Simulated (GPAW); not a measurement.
Crystal: Pb.

```
Pb
1.0
    -1.97966    1.97966    1.97966
     1.97966   -1.97966    1.97966
     1.97966    1.97966   -1.97966
Pb
1
Direct
  0.00000 0.00000 0.00000
```

This isn't the form of Pb at room conditions, which is fcc.

| Property | Result |
| --- | --- |
| Program | GPAW 26.7.0 |
| Task | relaxation of cell and atoms |
| Functional | PBEsol |
| Dispersion | D4 |
| Potentials or basis | PAW data sets generated in the run's folder for this functional |
| Cutoff | 600 eV |
| Basis | pw |
| k mesh | 9 × 9 × 9 |
| Occupations | fermi-dirac, width 0.05 eV |
| Spin | no spin polarisation |

At the start: pressure -3.5 GPa; volume 31.03 Å³/atom.

Where does the relaxation end?

Over 4 steps the energy falls by 28.6 meV/atom and the volume is 28.65 Å³/atom (-7.7 %); space group Im-3m (No. 229, to 0.05 Å).

Step by step:
| step | energy change (eV) | largest force (eV/Å) | pressure (GPa) | volume (Å³) |
| --- | --- | --- | --- | --- |
| 1 | 0.0000 | 0.0000 | -3.49 | 31.03 |
| 2 | -0.0168 | 0.0000 | -2.39 | 30.15 |
| 3 | -0.0284 | 0.0000 | 0.33 | 28.46 |
| 4 | -0.0286 | 0.0000 | -0.02 | 28.65 |

Final structure:
```yaml
crystal:
  lattice:
    - [-1.92762, 1.92762, 1.92762]
    - [1.92762, -1.92762, 1.92762]
    - [1.92762, 1.92762, -1.92762]
  atoms:
    - { symbol: Pb, position: [0.00000, 0.00000, 0.00000] }
```

Caveat: the real-space grid changes only in steps as the cell moves; pairwise dispersion overbinds metals, which lowers pressure and volume.

The PBEsol+D4 cell relaxation behind this took 18 s of wall time on one thread of Intel Xeon 6975P-C (Granite Rapids). The host was shared, so the time is rough.
